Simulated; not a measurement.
**Stationary points along a deformation path in Bi2O3**

Level of theory: DFT LDA, scalar-relativistic, plane waves, PAW. Cutoff 420 eV, Γ-centred 9×9×6 k-points, Gaussian smearing of 0.05 eV. Spin–orbit coupling is left out, which can shift energies with elements as heavy as these. No spin polarisation. Energies are free energies at this smearing, counted from the undisturbed cell; pressure is positive in compression.

The starting cell (as given, not relaxed at this level; it stands at -4.3 GPa, and it needn't be the usual structure):

```xyz
5
Lattice="3.8535 0.0000 0.0000 -1.9268 3.3372 0.0000 0.0000 0.0000 5.9273" Properties=species:S:1:pos:R:3 pbc="T T T"
Bi    1.9268    1.1124    4.4839
Bi    0.0000    2.2248    1.4434
O     1.9268    1.1124    2.1841
O     0.0000    2.2248    3.7432
O     0.0000    0.0000    0.0000
```

At fixed volume and fractional coordinates, lengths along (0.000, 0.000, 1.000) are scaled against those across it; ρ is that ratio over its starting value. V = 15.245 Å³/atom. Δσ is the stress along the axis less the mean stress across it (compression positive).

```
    ρ  ΔE (meV/atom)  Δσ (GPa) space group
0.800          192.4     32.05        P-3m1
0.850           93.5     19.99        P-3m1
0.920           23.0      8.77        P-3m1
0.960            5.7      4.16        P-3m1
1.000            0.0      0.37        P-3m1
1.050            5.1     -3.56        P-3m1
1.100           20.5     -6.87        P-3m1
1.200           74.2    -12.52        P-3m1
1.300          151.3    -17.95        P-3m1
```

Q: How does the stress give the slope of the energy, and where is the energy stationary?

A: Along the path d ln(length) is 2/3 d ln ρ on the axis and −1/3 d ln ρ across it, so dE/d ln ρ = −(2/3) V Δσ: the energy falls with ρ where Δσ is positive. Δσ vanishes or changes sign between ρ = 1.000 and 1.050, a minimum (near 1.00 by linear interpolation). Pairs of stationary points between two samples would go unseen, and could change a minimum read from distant neighbours into a maximum.

Q: Integrate that slope from ρ = 1 to 1.200 by the trapezoid rule.

A: With V/N in Å³ and 1 eV/Å³ = 160.2 GPa the slopes at ρ = 1.000, 1.050, 1.100, 1.200 are -23, 226, 436, 794 meV/atom per unit of ln ρ. The steps add 4.9 + 15.4 + 53.5 = 73.8 meV/atom, against 74.2 from the energies; the trapezoid rule misses the curvature of the slope within each step.

Forces appear on the atoms along this scan, and letting them relax would lower the energy and soften the response.

Time and hardware: 9 of the runs behind this (LDA single point; inputs of 5 atoms) needed 8.5 to 13 s of wall time each (median 10 s), on one thread (processor not recorded). Launch command: `dft run input.yaml --threads 1 --pin off --max-ram 1228MiB --backend cpu --events-out ev --progress --plain --runs-dir out`. The program was a development build.
